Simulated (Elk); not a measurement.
## Turning relativity up and down in LuSe

```yaml
crystal:
  lattice:
    - [0.00000, 2.78800, 2.78800]
    - [2.78800, 0.00000, 2.78800]
    - [2.78800, 2.78800, 0.00000]
  atoms:
    - { symbol: Lu, position: [0.00000, 0.00000, 0.00000] }
    - { symbol: Se, position: [0.50000, 0.50000, 0.50000] }
```

The cell is entry 1538176 of the Crystallography Open Database, unrelaxed.

Level of theory: DFT with LDA, scalar-relativistic, in Elk 11.2.3 (with local patches); a Γ-centred 10×10×10 k mesh, Fermi–Dirac smearing of 0.054 eV, R·Kmax = 7.5, lmax = 8, sphere radii Lu 2.69, Se 2.31 bohr, no spin polarisation. all-electron APW+lo with Dirac cores.

Spin–orbit coupling is left out of the bands (the Dirac cores keep it), which matters for the heavy atoms. Elk's basis wasn't converged run by run.

The speed of light is multiplied by the factor in the first column at a fixed cell: 100 is the non-relativistic limit, and factors under 1 make relativity stronger than in nature. Core levels are depths below the Fermi level (valence top where gapped); d and s states are counted within 12 eV under the Fermi level.

| c/c0 | N(EF), interpolated DOS (states/eV/atom) | Lu 4s (eV) | Lu 4p splitting (eV) | centre of filled d (eV) | filled s in the sphere (e) | sphere electrons − Z, Lu |
| --- | --- | --- | --- | --- | --- | --- |
| 0.85 | 0.52 | ? | 82.67 | -3.34 | 0.22 | -1.825 |
| 1 | 0.49 | ? | 54.40 | -3.34 | 0.18 | ? |
| 1.5 | 0.48 | 435.4 | 21.38 | -3.32 | 0.14 | -1.813 |
| 100 | 0.47 | 405.5 | 0.00 | -3.28 | 0.12 | -1.803 |

(1) Fill in "Lu 4s (eV)" for the row "1".

(2) What belongs in the row "0.85", column "Lu 4s (eV)"?

(3) Fill in "sphere electrons − Z, Lu" for the row "1".

(4) One more run gave N(EF), interpolated DOS (states/eV/atom) = 0.47, Lu 4s (eV) = 412.6, Lu 4p splitting (eV) = 4.99, centre of filled d (eV) = -3.29, filled s in the sphere (e) = 0.13, sphere electrons − Z, Lu = -1.806. By which factor was the speed of light scaled?

(5) How does the Lu 4p splitting scale with c?

Answers

(1) 480.1.

(2) 517.3.

(3) -1.822.

(4) 3. The s level of the table deepens steadily as c falls, which places it among the rows.

(5) From c/c0 = 0.85 to 1.5 it falls from 82.67 to 21.38 eV, a power of c^-2.38. First-order theory gives c^−2; the excess comes from higher orders in (Z/c)², which pull the p1/2 state in.

Cost: 5 timed runs behind this (inputs of 2 atoms) needed 34 to 36 s of wall time each (median 35 s), on one thread of Arm Neoverse V1. Launch command: `OMP_NUM_THREADS=1 elk`. The hosts were shared with other jobs.
